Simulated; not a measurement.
Runs of the program on K. Symmetry: Im-3m, No. 229, cubic system. Conventional cell: a = 5.395 Å, b = 5.395 Å, c = 5.395 Å, α = 90.00°, β = 90.00°, γ = 90.00°.

```tsv
task	level	cell	cutoff (eV)	gap on the mesh (eV)	pressure (GPa)	relaxed volume (Å³/atom)
band structure	RPBE	as given	52	-	0.1	-
relaxation of cell and atoms	PBEsol	relaxed to 30 GPa	-	none	30.0	-
relaxation of cell and atoms	revPBE+D3(BJ)	relaxed	-	-	0.0	70.95
relaxation of cell and atoms	PBEsol	relaxed to 20 GPa	-	none	20.0	-
relaxation of cell and atoms	PBEsol	relaxed	-	-	0.0	(a)
```

Alike in all rows: potentials or basis all-electron LAPW, scalar-relativistic; no spin polarisation; k mesh 7 × 7 × 7; smearing fermi-dirac 0.05 eV; basis error allowed 0.001 eV/atom.

Q: Fill in the values left out.

A: (a) 70.97.

Caveats: the volume moved by over 15 % (some runs).

A gap of «none» marks a metal or a gap under the smearing width.

The runs don't all hold the same shells in valence.

Runs at the PBE level aren't shown here.

Time and hardware: 5 timed runs behind this took 0.88 to 7.9 s of wall time each (median 2.1 s), on one thread of AMD EPYC 9R45 (Zen 5) or Intel Xeon Platinum 8175M (Skylake/Cascade Lake). The hosts were shared with other jobs. The program was a development build.
